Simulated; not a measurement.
YbAs:

```
CELL_PARAMETERS angstrom
0.00000 2.84900 2.84900
2.84900 0.00000 2.84900
2.84900 2.84900 0.00000
ATOMIC_POSITIONS crystal
Yb 0.00000 0.00000 0.00000
As 0.50000 0.50000 0.50000
```

* Program: an electronic-structure code
* Task: relaxation of cell and atoms
* Functional: PBE
* Potentials or basis: built-in PAW
* Cutoff: 420 eV (not typed: the program's choice for these potentials)
* k mesh: 8 × 8 × 8
* Occupations: fermi-dirac, width 0.05 eV
* Spin: collinear spin, ferromagnetic start
* Starting moments: [1.0, 0.0] μB

At the start: volume 23.12 Å³/atom.

Task: How do energy, volume and symmetry change on relaxing?

Result: It ends after 5 steps and the volume is 24.45 Å³/atom (+5.7 %); space group Fm-3m (No. 225, to 0.05 Å); moment 0.00 μB per cell.

The path:
```csv
step,energy change (eV),largest force (eV/Å),volume (Å³)
1,0.0000,0.0000,46.25
2,-0.0156,0.0000,50.85
3,-0.0285,0.0000,49.08
4,-0.0287,0.0000,48.91
5,-0.0290,0.0000,48.91
```

Final structure:
```xyz
2
Lattice="0.0000 2.9026 2.9026 2.9026 0.0000 2.9026 2.9026 2.9026 0.0000" Properties=species:S:1:pos:R:3 pbc="T T T"
Yb    0.0000    0.0000    0.0000
As    2.9026    2.9026    2.9026
```

Caveat: the plane-wave basis is chosen anew once the cell has moved, so the energies of steps on either side of that aren't comparable; without U or exact exchange the f levels are misplaced, which can close gaps and shift moments and volumes; the starting moments weren't kept.

Time and hardware: the PBE cell relaxation behind this (2 atoms in its input) took 25 s (wall time) on 2 threads of Intel Xeon Platinum 8488C (Sapphire Rapids), with a peak memory of 0.41 GiB. The command was `dft run input.yaml --threads 2 --pin off --max-ram 5632MiB --backend cpu --events-out ev --progress --plain --runs-dir out`. The host was shared, so the time is rough. The program was a development build.
